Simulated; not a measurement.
# Al2O3 (Pm): further runs

Runs on Al2O3. Level: PBE. Tasks: single point.

All numbers are computed with an electronic-structure code; they aren't measurements. Logs are shortened: lines on timing, memory, paths and dates and some standing lists are left out, and cuts for length are marked.

## Step 1: The cell of the first run

It takes space group Pm (No. 6, monoclinic). The conventional cell has a = 2.872 Å, b = 9.337 Å, c = 2.884 Å, α = 90.00°, β = 119.57°, γ = 90.00°. Al (site symmetry 1) has 3 O at 1.79 to 1.80 Å as nearest neighbours. O (site symmetry 1) has 3 Al at 1.79 to 1.80 Å as nearest neighbours. O (site symmetry m) has 6 Al at 2.17 to 2.18 Å as nearest neighbours.

The cell comes from a database or a generator and needn't be the stable form of this composition.

## Step 2: Single point, PBE (strained by +1 %)

Contents of input.yaml:

```yaml
crystal:
  lattice:
    - [2.8843249483, 0.0144216247, 0.0]
    - [-1.4296729808, 2.4906878656, 0.0]
    - [0.0, 0.0, 9.33675446]
  atoms:
    - { symbol: Al, position: [0.0, 0.0, 0.85000767] }
    - { symbol: Al, position: [0.0, 0.0, 0.14999233] }
    - { symbol: O, position: [0.3333333333, 0.6666666667, 0.77768308] }
    - { symbol: O, position: [0.6666666667, 0.3333333333, 0.0] }
    - { symbol: O, position: [0.3333333333, 0.6666666667, 0.22231692] }
hamiltonian:
  xc: pbe
  pseudopotentials: { kind: paw }
kpoints:
  mp_grid: { grid: [8, 8, 3] }
scf:
  occupations: { method: fermi_dirac, width: 0.05 }
output:
  forces: true
  stress: true
  eigenvalues: true
```

Potentials or basis: built-in PAW.

The run is started by

```console
$ dft run input.yaml --threads 2 --pin off --max-ram 5632MiB --backend cpu --events-out ev --progress --plain --runs-dir out
```

What it wrote:

```text
Warning: RAYON_NUM_THREADS=2 ignored (pool sized by the plan → 2); use --threads N
Engine: dft, aarch64-unknown-linux-gnu
Pseudopotentials: kind: paw
Pseudopotential: Al, paw, valence charge 3, recommended cutoff 420 eV (normal), Al.paw
Pseudopotential: O, paw, valence charge 6, recommended cutoff 420 eV (normal), O.paw
Functional definition: PBE
  parameter kappa = 0.804
  parameter beta = 0.06672455060314922
  exchange = pbe_x(kappa = kappa, mu = beta*pi^2/3)
  correlation = pbe_c(beta = beta)
Crystal: 5 atoms, lattice volume = 67.267 Å³
Basis set: ecut = 420 eV, 1315 PW (Γ), exchange–correlation on 40×40×128 points (8 copies of the dense FFT grid, shifted against one another)
Bands: 17, of which v1, the nominal top of the filled ones, is band 12 counted from 1 (11 counted from 0)
Symmetry: 2 space group operations
Space group: Pm (ITA 6), of the structure as read, at distance tolerance 4.1e-5 Å
k-points: 68 of 192 (time reversal used)
Non-local potential: Al, projectors of the file, l = 0: 2, l = 1: 2, l = 2: 1
Non-local potential: O, projectors of the file, l = 0: 2, l = 1: 2, l = 2: 1
PAW form: soft (Blöchl's): semilocal exchange-correlation on the pseudo side does not see the compensation charge
PAW one-centre angular grid: Al, 110 points (default); XC on 64 Gauss nodes
PAW one-centre angular grid: O, 110 points (default); XC on 64 Gauss nodes
Initial density: superposition of atomic densities (neutral atoms: chi_scale 0, normalization atom), corrected by the library's trained network
Initial wavefunctions: pseudopotential atomic-orbital guess
Functional: x = pbe(κ = 0.804, μ = 0.2195149727645171), c = pbe(β = 0.06672455060314922)
SCF iter   1: F=—  HF=-2783.797006 eV  |F-HF|=—  |Δ(HF+E_count)|=         —  Δρ=2.65e-3  dr2=1.31e-2  ethr=1.77e-3  ⟨swp⟩=7.6  Hψ=8077  notcnv=0
preconditioner: auto → none  [insulator: Δε(μ)=4.854 eV  Ē_g=15.937 eV  σ=0.050 eV  W_gap=1.00  n_scr=6 (ndim 8)  ℏωp=22.2 eV  f_vac=0.286  D(μ)=0.00/eV (n_scr^D=0)  ε∞_Penn≈2.9]
SCF iter   2: F=—  HF=-2783.797383 eV  |F-HF|=—  |Δ(HF+E_count)|=   3.77e-4  Δρ=2.74e-3  dr2=5.28e-3  ethr=5.46e-5  ⟨swp⟩=3.3  Hψ=2782  notcnv=0  defer=68
SCF iter   3: F=—  HF=-2783.797197 eV  |F-HF|=—  |Δ(HF+E_count)|=   1.86e-4  Δρ=8.75e-4  dr2=4.91e-4  ethr=2.20e-5  ⟨swp⟩=2.2  Hψ=1905  notcnv=0
automatic band count: iteration 3 solves 16 bands in place of 17: the levels show a gap, and the empty bands left out lie too high to hold charge; the band table lists the bands solved (type scf.n_extra_bands for more)
SCF iter   4: F=—  HF=-2783.798570 eV  |F-HF|=—  |Δ(HF+E_count)|=   1.37e-3  Δρ=3.31e-4  dr2=6.63e-5  ethr=2.05e-6  ⟨swp⟩=3.4  Hψ=2422  notcnv=0
SCF iter   5: F=—  HF=-2783.798523 eV  |F-HF|=—  |Δ(HF+E_count)|=   4.75e-5  Δρ=6.61e-5  dr2=1.78e-6  ethr=2.76e-7  ⟨swp⟩=2.5  Hψ=2009  notcnv=0
SCF iter   6: F=—  HF=-2783.798523 eV  |F-HF|=—  |Δ(HF+E_count)|=   7.42e-8  Δρ=1.46e-5  dr2=1.46e-7  ethr=7.40e-9  ⟨swp⟩=2.6  Hψ=2102  notcnv=0
SCF iter   7: F=-2783.798523 eV  HF=-2783.798523 eV  |F-HF|=9.80e-9  |Δ(HF+E_count)|=   1.18e-8  Δρ=5.57e-6  dr2=1.63e-8  ethr=4.17e-10  ⟨swp⟩=7.0  Hψ=5592  notcnv=0
SCF 1 converged in 7 iterations: F = -2783.798523 eV  dr2 = 1.63e-8
SCF converged after 7 iterations
Free energy (F): -2783.798523 eV
Harris-Foulkes:  -2783.798523 eV  (|F-HF|=9.80e-9)
Internal energy: -2783.798523 eV  (E = F + TS)
E sigma→0 (E₀):  -2783.798523 eV
Fermi energy:    4.374279 eV
--- Per-component energies (eV) ---
  E_band       = -101.208833
  E_kinetic    = 585.795483
  E_local      = -2594.205080  (includes V_loc(G=0)·N_el)
  E_nonlocal   = 162.293855
  E_hartree    = 1103.509404
  E_xc         = -305.159835
  E_vxc        = -346.201807  (∫ρ·V_xc dr)
  E_paw        = -1410.215139  (= ΣΔE_a)
  E_vpaw       = -115.922946  (= ΣTr[D̂ρ^β])
  E_aug_tail   = 0.007549  (compensation charges beyond the density's cutoff)
  E_ewald      = -325.824761
  E_smearing   = -0.000000  (= −TS)
  E_closure    = -0.000000  (closes the sum)
  Σ components = -2783.798523   (vs F -2783.798523, Δ=0.00e0)
--- Forces (eV/Å), atoms counted from 1 ---
  atom   1  Al    -0.13491800     0.00165271     0.04241441
  atom   2  Al    -0.13491800     0.00165271    -0.04241441
  atom   3  O      0.08441896    -0.00190675    -0.04317096
  atom   4  O      0.10099924     0.00050852     0.00000000
  atom   5  O      0.08441896    -0.00190675     0.04317096
  max |Σ_I F_I| component: 1.16e-6 eV/Å
--- Stress (GPa, compression-positive) ---
        0.069704      -1.217226       0.000000
       -1.217230       0.077079       0.000000
        0.000000       0.000000       0.118709
  P = ⅓ Tr σ = 0.0885 GPa (0.885 kbar)
--- Band table (eV; the first three rows and the last of 68) ---
  k-point 0: bands = ["-16.7621", "-15.7576", "-14.5802", "-3.0484", "-0.2231", "0.4009", "0.4545", "0.6231", "0.6720", "1.3701", "1.4122", "1.6664", "6.6913", "9.2997", "9.6952", "11.0353"]
  k-point 1: bands = ["-16.7620", "-15.7579", "-14.5799", "-3.0528", "-0.1974", "0.4006", "0.4545", "0.6228", "0.6717", "1.3699", "1.4121", "1.6302", "6.7971", "8.9355", "9.8527", "11.2673"]
  k-point 2: bands = ["-16.5748", "-15.6184", "-14.5135", "-2.9470", "-0.7021", "-0.0583", "-0.0131", "0.2459", "0.5337", "0.9709", "1.3356", "1.8672", "7.5332", "9.7112", "10.2139", "11.5497"]
  k-point 67: bands = ["-14.9755", "-14.6705", "-14.3966", "-3.9941", "-3.8407", "-2.4426", "-0.6535", "-0.2975", "-0.1110", "0.8808", "1.0836", "1.3282", "9.6757", "10.7299", "10.9427", "12.7100"]
```

It took 3.6 s on 2 threads of Arm Neoverse V2, shared host; peak memory 0.37 GiB.

Results:

| Item | Value |
| --- | --- |
| Free energy | -2783.7985 eV |
| Pressure | 0.1 GPa |
| Largest force | 0.141 eV/Å |
| Band gap on the k mesh | 4.79 eV, indirect (least direct gap 5.02 eV) |

Forces in eV/Å, atoms in the order of the input:
```
Al  -0.135  0.002  0.042
Al  -0.135  0.002 -0.042
O    0.084 -0.002 -0.043
O    0.101  0.001  0.000
O    0.084 -0.002  0.043
```

Stress tensor (GPa, compression positive):
```
 0.07 -1.22  0.00
-1.22  0.08  0.00
 0.00  0.00  0.12
```

Caveat: odd divisions of the mesh miss points on the zone boundary, where band edges often lie, so the gap on the mesh can be too wide; the pressure holds a Pulay correction of +0.5 GPa for the finite cutoff.

## Step 3: Single point, PBE (strained by +2 %)

input.yaml, as its differences from that of step 2:

```diff
@@ -2,4 +2,4 @@
   lattice:
-    - [2.8843249483, 0.0144216247, 0.0]
-    - [-1.4296729808, 2.4906878656, 0.0]
+    - [2.8843249483, 0.0288432495, 0.0]
+    - [-1.4171834874, 2.4834770533, 0.0]
     - [0.0, 0.0, 9.33675446]
```

Potentials or basis: built-in PAW.

The run is started by

```console
$ dft run input.yaml --threads 2 --pin off --max-ram 5632MiB --backend cpu --events-out ev --progress --plain --runs-dir out
```

It took 3.5 s on 2 threads of Arm Neoverse V2, shared host; peak memory 0.36 GiB.

It converged, with:

```yaml
Free_energy: -2783.7907 eV
Pressure: 0.1 GPa
Largest_force: 0.274 eV/Å
Band_gap_on_the_k_mesh: 4.79 eV, indirect (least direct gap 5.02 eV)
```

Forces on the atoms (eV/Å):
```
Al  -0.270  0.007  0.046
Al  -0.270  0.007 -0.046
O    0.169 -0.008 -0.047
O    0.202  0.002  0.000
O    0.169 -0.008  0.047
```

Stress tensor (GPa, compression positive):
```
 0.11 -2.44  0.00
-2.44  0.14  0.00
 0.00  0.00  0.13
```

Levels at points of the mesh, in eV from the valence-band top:
| k point | band 9 | band 10 | band 11 | band 12 | band 13 | band 14 | band 15 | band 16 |
| --- | --- | --- | --- | --- | --- | --- | --- | --- |
| (0.00, 0.00, 0.00) | -1.20 | -0.55 | -0.46 | -0.23 | 4.79 | 7.40 | 7.79 | 9.13 |
| (0.00, -0.50, 0.00) | -1.96 | -0.98 | -0.81 | -0.58 | 7.82 | 8.89 | 9.06 | 11.02 |
| (-0.50, 0.00, 0.00) | -1.87 | -0.91 | -0.82 | -0.58 | 7.93 | 8.93 | 9.18 | 11.07 |
| (-0.50, -0.50, 0.00) | -2.05 | -1.05 | -0.81 | -0.58 | 7.72 | 8.85 | 8.94 | 10.98 |

Caveat: odd divisions of the mesh miss points on the zone boundary, where band edges often lie, so the gap on the mesh can be too wide; the pressure holds a Pulay correction of +0.5 GPa for the finite cutoff. A k mesh can miss the band edges.

## Step 4: Single point, PBE (strained by +4 %)

input.yaml, as its differences from that of step 3:

```diff
@@ -2,4 +2,4 @@
   lattice:
-    - [2.8843249483, 0.0288432495, 0.0]
-    - [-1.4171834874, 2.4834770533, 0.0]
+    - [2.8843249483, 0.057686499, 0.0]
+    - [-1.3922045006, 2.4690554285, 0.0]
     - [0.0, 0.0, 9.33675446]
```

The run is started by

```console
$ dft run input.yaml --threads 2 --pin off --max-ram 5632MiB --backend cpu --events-out ev --progress --plain --runs-dir out
```

It took 3.4 s on 2 threads of Arm Neoverse V2, shared host; peak memory 0.36 GiB.

It converged, with:

* Free energy: -2783.7599 eV
* Pressure: 0.3 GPa
* Largest force: 0.545 eV/Å
* Band gap on the k mesh: 4.79 eV, indirect (least direct gap 5.02 eV)

Forces in eV/Å, atoms in the order of the input:
```
Al  -0.541  0.026  0.059
Al  -0.541  0.026 -0.059
O    0.339 -0.030 -0.060
O    0.403  0.008  0.000
O    0.339 -0.030  0.060
```

Stress tensor (GPa, compression positive):
```
 0.30 -4.88  0.00
-4.88  0.42  0.00
 0.00  0.00  0.17
```

Levels at points of the mesh, in eV from the valence-band top:
| k point | band 10 | band 11 | band 12 | band 13 | band 14 | band 15 |
| --- | --- | --- | --- | --- | --- | --- |
| (0.00, 0.00, 0.00) | -0.59 | -0.42 | -0.23 | 4.79 | 7.39 | 7.78 |
| (0.00, -0.50, 0.00) | -0.98 | -0.81 | -0.58 | 7.83 | 8.89 | 9.06 |
| (-0.50, 0.00, 0.00) | -0.84 | -0.83 | -0.59 | 8.03 | 8.96 | 9.30 |
| (-0.50, -0.50, 0.00) | -1.12 | -0.80 | -0.58 | 7.61 | 8.80 | 8.82 |

Caveat: odd divisions of the mesh miss points on the zone boundary, where band edges often lie, so the gap on the mesh can be too wide; the pressure holds a Pulay correction of +0.5 GPa for the finite cutoff. A k mesh can miss the band edges.

## Step 5: Summary

| cell | gap on the mesh (eV) | pressure (GPa) | largest force (eV/Å) |
| --- | --- | --- | --- |
| strained by +1 % | 4.79 | 0.1 | 0.14 |
| strained by +2 % | 4.79 | 0.1 | 0.27 |
| strained by +4 % | 4.79 | 0.3 | 0.54 |

Alike in all rows: task single point; level PBE; potentials or basis built-in PAW; no spin polarisation; k mesh 8 × 8 × 3; cutoff (eV) 420; smearing fermi-dirac 0.05 eV.

Caveats: odd divisions of the mesh miss points on the zone boundary, where band edges often lie, so the gap on the mesh can be too wide.

Total energies depend on the potentials used, so only differences within one code and one set of settings carry meaning.
